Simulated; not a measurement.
# PbS: stiffness from a series of strains

```yaml
crystal:
  lattice:
    - [0.00000, 2.96500, 2.96500]
    - [2.96500, 0.00000, 2.96500]
    - [2.96500, 2.96500, 0.00000]
  atoms:
    - { symbol: Pb, position: [0.00000, 0.00000, 0.00000] }
    - { symbol: S, position: [0.50000, 0.50000, 0.50000] }
```

Atoms are numbered in the order listed.

The cell is COD entry 9000001, as deposited and not checked against the literature; nothing was relaxed.

Spin–orbit coupling is left out, though it moves levels of the heavy atoms by tenths of an eV or more.

Computed with an electronic-structure code, DFT, PBE, all-electron LAPW, scalar-relativistic.

Sampling and basis: a Γ-centred 8×8×8 k mesh, Fermi–Dirac smearing of 0.01 eV, basis error target 0.5 meV/atom, no spin polarisation.

The strain is applied along the Cartesian axes of the cell as listed (the other components stay zero). Fractional coordinates are held (clamped ions).

σ is the change of stress from the unstrained cell, whose pressure is 2.29 GPa (positive in compression); in σ tension is positive, so slopes are stress–strain coefficients at that pressure.

Only quantities that a quadratic follows smoothly over the whole series are listed; rougher ones are left out.

```
εxx = εyy  σzz (GPa)  σxx (GPa)
  -0.0300      -1.16      -6.15
  -0.0200      -0.77      -3.84
  -0.0100      -0.38      -1.80
   0.0000       0.00       0.00
   0.0100       0.37       1.58
   0.0300       1.10       4.17
```

Task: Fit the series and read off the stiffness at zero strain.

Result: Least-squares fits y = p0 + p1 x + p2 x² to the rows give σzz (GPa): p1 = 37.7, p2 = -32; σxx (GPa): p1 = 171, p2 = -1100. So 2 C12 = 38 GPa and C11 + C12 = 171 GPa.

Task: One run, at εxx = εyy = 0.0200, is withheld. Predict its row.

Result: The fits give 0.74, 2.99; the run gave 0.74, 2.96.

Time and hardware: 7 timed runs behind this (inputs of 2 atoms) took 15 to 22 s of wall time each (median 18 s), on one thread of Arm Neoverse V1 or Arm Neoverse V2 (where recorded). Launch command of the longest: `dft run input.yaml --threads 1 --pin off --max-ram 3072MiB --backend cpu --events-out ev --progress --plain --runs-dir out`. Some hosts were shared with other jobs. The program was a development build.
